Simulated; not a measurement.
## Bi on an In site in InP

Theory: DFT PBE, scalar-relativistic, plane waves, PAW. Settings: 420 eV cutoff, 3×3×3 k-mesh, Gaussian smearing of 0.01 eV, collinear spin in charge +1 alone.

Host crystal, relaxed:

```
In P
1.0
     4.20628    0.00000    0.00000
    -2.10314    3.64274    0.00000
     0.00000    0.00000    6.90505
In P
2 2
Direct
  0.66667 0.33333 0.50017
  0.33333 0.66667 0.00017
  0.66667 0.33333 0.87483
  0.33333 0.66667 0.37483
```

Supercell of 12 atoms, rows in host cell vectors: 0 0 -1; -1 -2 0; -1 1 0. Atoms relax at the host's cell, keeping the symmetry that the supercell leaves at the site. The cell is small, so energies carry finite-size errors of tenths of an eV. The host's Kohn–Sham gap is 0.50 eV.

Spin-orbit coupling is left out, which matters for the bands and energies of heavy elements.

Defect: Bi on an In site at (0.667, 0.333, 0.500) of the host cell, charge 0.

Problem. Give the relaxed supercell.

Solution.
```
CELL_PARAMETERS angstrom
0.00000 0.00000 -6.90505
0.00000 -7.28548 0.00000
-6.30941 3.64274 0.00000
ATOMIC_POSITIONS crystal
Bi 0.50205 0.33333 0.00000
In 0.49753 0.00000 0.33333
In 0.49753 0.66667 0.66667
In 0.00070 0.33333 0.33974
In 0.00070 0.99360 0.66026
In 0.00070 0.67307 0.00000
P 0.09598 0.33333 0.00000
P 0.12805 0.00000 0.33333
P 0.12805 0.66667 0.66667
P 0.63291 0.33333 0.35722
P 0.63291 0.97611 0.64278
P 0.63291 0.69055 0.00000
```
Around the defect: 3 P at 2.75 Å, 1 P at 2.80 Å. The run ended with a moment of 0.00 μB (no spin polarisation).

This wurtzite form isn't the usual stable structure of the compound.

Cost: 4 runs of about 8.7 core-minutes in all, on Arm Neoverse V1 (shared hosts).